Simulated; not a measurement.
## S on a Si site in Si

Theory: DFT LDA, scalar-relativistic, plane waves, PAW. (420 eV cutoff, 3×3×3 k-mesh, Gaussian smearing of 0.02 eV, collinear spin in charge +1 alone)

Host crystal, relaxed:

```yaml
crystal:
  lattice:
    - [0.00000, 2.70097, 2.70097]
    - [2.70097, 0.00000, 2.70097]
    - [2.70097, 2.70097, 0.00000]
  atoms:
    - { symbol: Si, position: [0.75000, 0.75000, 0.75000] }
    - { symbol: Si, position: [0.50000, 0.50000, 0.50000] }
```

Supercell of 32 atoms, rows in host cell vectors: -1 3 -1; -1 -1 3; 3 -1 -1. Atoms relax at the host's cell from a start displaced at random by 0.06 Å near the defect, so other minima may exist. The cell is small, so energies carry finite-size errors of tenths of an eV. The host's Kohn–Sham gap is 0.44 eV. Charged cells are corrected for image charges with the computed static dielectric tensor (mean 13.3) and aligned with the host's potential at far atoms (alignment terms reach 0.08 eV; the program doubts the alignment in some charges, where it is up to 0.08 eV). No band-filling term is added, and the Fermi level counts from the host's valence band top.

Starting moments were lost in some runs.

Defect: S on a Si site set at (0.750, 0.750, 0.750) of the host cell. Before relaxation its nearest neighbours are 4 Si at 2.34 Å.

```tsv
charge	over the neutral state (eV)	moment (μB)	largest move (Å)	atoms near the site
+2	-0.31	0.00	0.05	4 Si at 2.39 Å
+1	-0.32	0.00	0.07	4 Si at 2.41 Å
0	0.00	0.00	0.08	4 Si at 2.42 Å
```

Among the charges computed the stable one is +1 at the valence band top, changing to 0 at 0.32 eV. In charge +1, 0 the cell has partly filled bands: a level of the defect may be part filled, the carrier may sit in the host's bands, or levels may cross between the k points, so transitions that involve it are doubtful.

Cost: 4 runs of about 45 core-minutes in all, on Arm Neoverse V1 (shared hosts).